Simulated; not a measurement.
# TePd (P6_3/mmc): further runs

One crystal, TePd, is run at these levels: BLYP, r2SCAN; tasks: band structure.

Everything below comes from runs of the program. Logs are shortened: lines on timing, memory, paths and dates and some standing lists are left out, and cuts for length are marked.

## 1. The structure

Symmetry: P6_3/mmc, No. 194, hexagonal system. Conventional cell: a = 4.152 Å, b = 4.152 Å, c = 5.672 Å, α = 90.00°, β = 90.00°, γ = 120.00°. Around Te (site symmetry -6m2) lie 6 Pd at 2.79 Å. Pd (site symmetry -3m) is surrounded by 6 Te at 2.79 Å and 2 Pd at 2.84 Å.

## 2. Band structure, BLYP

Contents of input.yaml:

```yaml
crystal:
  lattice:
    - [4.1521, 0.0, 0.0]
    - [-2.07605, 3.5958240791, 0.0]
    - [0.0, 0.0, 5.6719]
  atoms:
    - { symbol: Te, position: [0.6666666667, 0.3333333333, 0.75] }
    - { symbol: Te, position: [0.3333333333, 0.6666666667, 0.25] }
    - { symbol: Pd, position: [0.0, 0.0, 0.5] }
    - { symbol: Pd, position: [0.0, 0.0, 0.0] }
hamiltonian:
  xc: blyp
  pseudopotentials: { kind: paw }
kpoints:
  mp_grid: { grid: [7, 7, 5] }
  band_path:
    path:
      - [[0.0, 0.0, 0.0], [0.5, 0.0, 0.0], [0.3333333333, 0.3333333333, 0.0], [0.0, 0.0, 0.0], [0.0, 0.0, 0.5], [0.5, 0.0, 0.5], [0.3333333333, 0.3333333333, 0.5], [0.0, 0.0, 0.5]]
      - [[0.5, 0.0, 0.5], [0.5, 0.0, 0.0]]
      - [[0.3333333333, 0.3333333333, 0.0], [0.3333333333, 0.3333333333, 0.5]]
    npoints: 14
scf:
  occupations: { method: fermi_dirac, width: 0.05 }
  n_extra_bands: 10
output:
  forces: true
  stress: true
  eigenvalues: true
  fatbands: false
```

Potentials or basis: built-in PAW.

The run is started by

```sh
dft run input.yaml --threads 2 --pin off --max-ram 5632MiB --backend cpu --events-out ev --progress --plain --runs-dir out
```

What it wrote:

```text
Warning: RAYON_NUM_THREADS=2 ignored (pool sized by the plan → 2); use --threads N
scf.n_extra_bands = 10 over 34 filled bands (N_el = 68.0): the run solves 44 bands
Engine: dft, x86_64-unknown-linux-gnu
Pseudopotentials: kind: paw
Pseudopotential: Te, paw, valence charge 16, recommended cutoff 420 eV (normal), Te.paw
Pseudopotential: Pd, paw, valence charge 18, recommended cutoff 420 eV (normal), Pd.paw
Functional definition: BLYP
  parameter beta = 0.0042
  parameter a = 0.04918
  parameter b = 0.132
  parameter c = 0.2533
  parameter d = 0.349
  exchange = b88_x(beta = beta)
  correlation = lyp_c(a = a, b = b, c = c, d = d)
Crystal: 4 atoms, lattice volume = 84.683 Å³
Basis set: ecut = 420 eV, 1645 PW (Γ), exchange–correlation on 60×60×80 points (8 copies of the dense FFT grid, shifted against one another)
Bands: 44, of which v1, the nominal top of the filled ones, is band 34 counted from 1 (33 counted from 0)
Symmetry: 24 space group operations
Space group: P63/mmc (ITA 194), of the structure as read, at distance tolerance 4.4e-5 Å
k-points: 24 of 245
Non-local potential: Te, projectors of the file, l = 0: 2, l = 1: 2, l = 2: 2, l = 3: 2
Non-local potential: Pd, projectors of the file, l = 0: 2, l = 1: 2, l = 2: 2, l = 3: 1
PAW form: soft (Blöchl's): semilocal exchange-correlation on the pseudo side does not see the compensation charge
PAW frozen core: Te, regenerated for the run's functional, and the local potential with it (the file was generated under x = pbe(κ = 0.804, μ = 0.2195149727645171), c = pbe(β = 0.06672455060314922))
PAW frozen core: Pd, regenerated for the run's functional, and the local potential with it (the file was generated under x = pbe(κ = 0.804, μ = 0.2195149727645171), c = pbe(β = 0.06672455060314922))
PAW one-centre angular grid: Te, 590 points (default); XC on 64 Gauss nodes
PAW one-centre angular grid: Pd, 590 points (default); XC on 64 Gauss nodes
Initial density: superposition of atomic densities (neutral atoms: chi_scale 0, normalization atom), corrected by the library's trained network
Initial wavefunctions: pseudopotential atomic-orbital guess
Functional: x = b88, c = lyp
SCF iter   1: F=—  HF=-27970.340133 eV  |F-HF|=—  |Δ(HF+E_count)|=         —  Δρ=7.02e-3  dr2=4.08e-2  ethr=1.77e-3  ⟨swp⟩=6.6  Hψ=4402  notcnv=0  defer=24
preconditioner: auto → LDOS  [insulator: Δε(μ)=0.154 eV  Ē_g=10.241 eV  σ=0.050 eV  W_gap=0.65  n_scr=22 (ndim 8)  ℏωp=22.8 eV  f_vac=0.021  D(μ)=2.01/eV (n_scr^D=20)  ε∞_Penn≈6.0  β→1.0]
SCF iter   2: F=—  HF=-27970.331272 eV  |F-HF|=—  |Δ(HF+E_count)|=   8.86e-3  Δρ=4.03e-3  dr2=1.13e-2  ethr=6.01e-5  ⟨swp⟩=2.0  Hψ=1811  notcnv=0  defer=58
SCF iter   3: F=—  HF=-27970.329557 eV  |F-HF|=—  |Δ(HF+E_count)|=   1.71e-3  Δρ=1.62e-3  dr2=1.84e-3  ethr=1.66e-5  ⟨swp⟩=2.2  Hψ=1931  notcnv=0  defer=58
SCF iter   4: F=—  HF=-27970.329104 eV  |F-HF|=—  |Δ(HF+E_count)|=   4.53e-4  Δρ=4.65e-4  dr2=1.62e-4  ethr=2.71e-6  ⟨swp⟩=2.2  Hψ=1417  notcnv=0  defer=58
SCF iter   5: F=—  HF=-27970.329065 eV  |F-HF|=—  |Δ(HF+E_count)|=   3.96e-5  Δρ=8.10e-5  dr2=5.04e-6  ethr=2.38e-7  ⟨swp⟩=2.0  Hψ=1298  notcnv=0  defer=58
SCF iter   6: F=—  HF=-27970.329070 eV  |F-HF|=—  |Δ(HF+E_count)|=   4.96e-6  Δρ=7.13e-6  dr2=2.96e-8  ethr=1.47e-10  ⟨swp⟩=9.8  Hψ=6402  notcnv=0
SCF iter   7: F=-27970.329070 eV  HF=-27970.329070 eV  |F-HF|=4.91e-10  |Δ(HF+E_count)|=  2.07e-10  Δρ=9.00e-7  dr2=8.09e-10  ethr=4.35e-11  ⟨swp⟩=2.0  Hψ=3710  notcnv=0
SCF 1 converged in 7 iterations: F = -27970.329070 eV  dr2 = 8.09e-10
NSCF: frozen V_eff on 129 k-points
SCF converged after 7 iterations
Free energy (F): -27970.329070 eV
Harris-Foulkes:  -27970.329070 eV  (|F-HF|=4.91e-10)
Internal energy: -27970.311599 eV  (E = F + TS)
E sigma→0 (E₀):  -27970.320334 eV
Entropy (-TS):   -0.017471 eV (-4.368 meV/atom)
Fermi energy:    15.473027 eV
--- Per-component energies (eV) ---
  E_band       = -785.842251
  E_kinetic    = 1399.100509
  E_local      = -6535.004336  (includes V_loc(G=0)·N_el)
  E_nonlocal   = -191.414627
  E_hartree    = 3287.978729
  E_xc         = -579.430089
  E_vxc        = -622.325920  (∫ρ·V_xc dr)
  E_paw        = -16900.534054  (= ΣΔE_a)
  E_vpaw       = -1412.155347  (= ΣTr[D̂ρ^β])
  E_aug_tail   = 0.000013  (compensation charges beyond the density's cutoff)
  E_ewald      = -8451.126206
  E_core_change = 0.118462  (= ΣΔE_core)
  E_smearing   = -0.017471  (= −TS)
  E_closure    = 0.000000  (closes the sum)
  Σ components = -27970.329070   (vs F -27970.329070, Δ=0.00e0)
--- Forces (eV/Å), atoms counted from 1 ---
  atom   1  Te    -0.00000000    -0.00000000     0.00000000
  atom   2  Te     0.00000000     0.00000000    -0.00000000
  atom   3  Pd     0.00000000    -0.00000000     0.00000000
  atom   4  Pd     0.00000000    -0.00000000    -0.00000000
  max |Σ_I F_I| component: 5.78e-19 eV/Å
--- Stress (GPa, compression-positive) ---
       11.867712       0.000000      -0.000000
        0.000000      11.867712      -0.000000
       -0.000000      -0.000000      12.375583
  P = ⅓ Tr σ = 12.0370 GPa (120.370 kbar)
--- Band table (eV; the first three rows and the last of 24) ---
  k-point 0: bands = ["-69.2184", "-69.2060", "-35.0281", "-34.9840", "-34.9840", "-34.9684", "-34.9684", "-34.8668", "-22.0695", "-22.0695", "-22.0675", "-22.0675", "-22.0630", "-22.0630", "-22.0515", "-22.0515", "-22.0509", "-22.0506", "1.9339", "4.2282", "8.9957", "10.0075", "10.0075", "10.9527", "11.7580", "11.7580", "12.2063", "12.2063", "13.2172", "13.2172", "14.3321", "14.3321", "15.1180", "15.8508", "17.1861", "17.1861", "18.0844", "18.7609", "20.8267", "20.8267", "23.6521", "23.6521", "24.2023", "24.8303"]
  k-point 1: bands = ["-69.2172", "-69.2072", "-35.0128", "-34.9825", "-34.9825", "-34.9699", "-34.9699", "-34.8823", "-22.0694", "-22.0694", "-22.0680", "-22.0680", "-22.0615", "-22.0615", "-22.0525", "-22.0525", "-22.0509", "-22.0506", "2.0848", "3.8787", "9.5278", "10.1459", "10.1459", "11.1189", "11.8541", "11.8541", "11.8572", "11.8572", "12.9219", "12.9219", "14.6213", "14.9126", "14.9126", "14.9860", "17.0454", "17.0454", "18.5820", "19.4862", "20.9118", "20.9118", "22.9013", "22.9013", "23.4575", "24.2507"]
  k-point 2: bands = ["-69.2141", "-69.2103", "-34.9786", "-34.9786", "-34.9738", "-34.9738", "-34.9727", "-34.9228", "-22.0691", "-22.0691", "-22.0686", "-22.0686", "-22.0585", "-22.0585", "-22.0551", "-22.0551", "-22.0508", "-22.0507", "2.5200", "3.1750", "10.5480", "10.5480", "10.6670", "11.1646", "11.1646", "11.3499", "12.1317", "12.1317", "12.5145", "12.5145", "13.7673", "13.7802", "15.8345", "15.8345", "16.5962", "16.5962", "19.6137", "20.2404", "21.2270", "21.2270", "21.8906", "21.8906", "22.5768", "22.5847"]
  k-point 23: bands = ["-69.2140", "-69.2102", "-34.9801", "-34.9796", "-34.9752", "-34.9748", "-34.9725", "-34.9228", "-22.0681", "-22.0677", "-22.0672", "-22.0665", "-22.0598", "-22.0589", "-22.0584", "-22.0554", "-22.0480", "-22.0480", "3.5456", "3.6301", "9.5922", "9.7611", "10.2642", "10.7625", "11.0982", "11.4105", "12.1274", "12.4450", "12.4940", "12.7227", "12.9462", "13.1006", "13.4603", "13.7678", "16.7813", "17.3638", "20.3496", "20.5839", "21.3972", "21.8041", "23.2478", "23.4408", "24.3821", "24.5722"]
```

It took 2.6 s on 2 threads of AMD EPYC 9R45 (Zen 5), shared host; peak memory 0.52 GiB.

What came out:

| Quantity | Value |
| --- | --- |
| Free energy | -27970.3291 eV |
| Pressure | 12.0 GPa |
| Band gap on the k mesh | none (metal or under the smearing width) |

Stress tensor (GPa, compression positive):
```
11.87  0.00  0.00
 0.00 11.87  0.00
 0.00  0.00 12.38
```

Levels at the corners of the path, in eV from the Fermi level:
```csv
point,band 32,band 33,band 34,band 35,band 36,band 37
Γ,-1.14,-0.36,0.38,1.71,1.71,2.61
M,-2.24,-2.24,-1.65,0.80,2.14,4.08
K,-2.24,-1.15,-1.15,-0.50,-0.50,3.01
Γ,-1.14,-0.36,0.38,1.71,1.71,2.61
A,-1.89,0.78,0.78,0.78,0.78,4.61
L,-2.69,-0.46,-0.46,0.40,0.40,3.42
H,-2.38,-2.03,-2.03,2.00,2.00,5.48
A,-1.89,0.78,0.78,0.78,0.78,4.61
L,-2.69,-0.46,-0.46,0.40,0.40,3.42
M,-2.24,-2.24,-1.65,0.80,2.14,4.08
K,-2.24,-1.15,-1.15,-0.50,-0.50,3.01
H,-2.38,-2.03,-2.03,2.00,2.00,5.48
```

Caveat: spin-orbit coupling is left out, which moves the levels of the heavy elements; the PAW data sets come from PBE, with cores solved anew for the run's functional, which leaves a small shift of forces and pressure.

## 3. Band structure, r2SCAN

input.yaml: that of step 2 with these lines changed.

```diff
@@ -11,3 +11,3 @@
 hamiltonian:
-  xc: blyp
+  xc: r2scan
   pseudopotentials: { kind: paw }
```

Potentials or basis: built-in PAW.

The run is started by

```sh
dft run input.yaml --threads 2 --pin off --max-ram 5632MiB --backend cpu --events-out ev --progress --plain --runs-dir out
```

It took 4.7 s on 2 threads of AMD EPYC 9R45 (Zen 5), shared host; peak memory 0.69 GiB.

The run converged. Its results:

```
Free energy            : -27962.5367 eV
Pressure               : 3.1 GPa
Band gap on the k mesh : none (metal or under the smearing width)
```

Stress tensor (GPa, compression positive):
```
2.95 0.00 0.00
0.00 2.95 0.00
0.00 0.00 3.27
```

Levels at the corners of the path, in eV from the Fermi level:
```csv
point,band 31,band 32,band 33,band 34,band 35,band 36,band 37,band 38
Γ,-1.26,-1.26,-0.45,0.38,1.76,1.76,2.70,3.92
M,-2.55,-2.38,-2.37,-1.62,0.79,2.24,4.15,4.40
K,-2.46,-2.37,-1.25,-1.25,-0.48,-0.48,3.17,6.28
Γ,-1.26,-1.26,-0.45,0.38,1.76,1.76,2.70,3.92
A,-1.92,-1.92,0.79,0.79,0.79,0.79,4.86,4.86
L,-2.84,-2.84,-0.53,-0.53,0.46,0.46,3.64,3.64
H,-2.46,-2.46,-2.18,-2.18,2.09,2.09,5.77,5.77
A,-1.92,-1.92,0.79,0.79,0.79,0.79,4.86,4.86
L,-2.84,-2.84,-0.53,-0.53,0.46,0.46,3.64,3.64
M,-2.55,-2.38,-2.37,-1.62,0.79,2.24,4.15,4.40
K,-2.46,-2.37,-1.25,-1.25,-0.48,-0.48,3.17,6.28
H,-2.46,-2.46,-2.18,-2.18,2.09,2.09,5.77,5.77
```

Caveat: spin-orbit coupling is left out, which moves the levels of the heavy elements; the PAW data sets come from PBE, with cores solved anew for the run's functional, which leaves a small shift of forces and pressure.
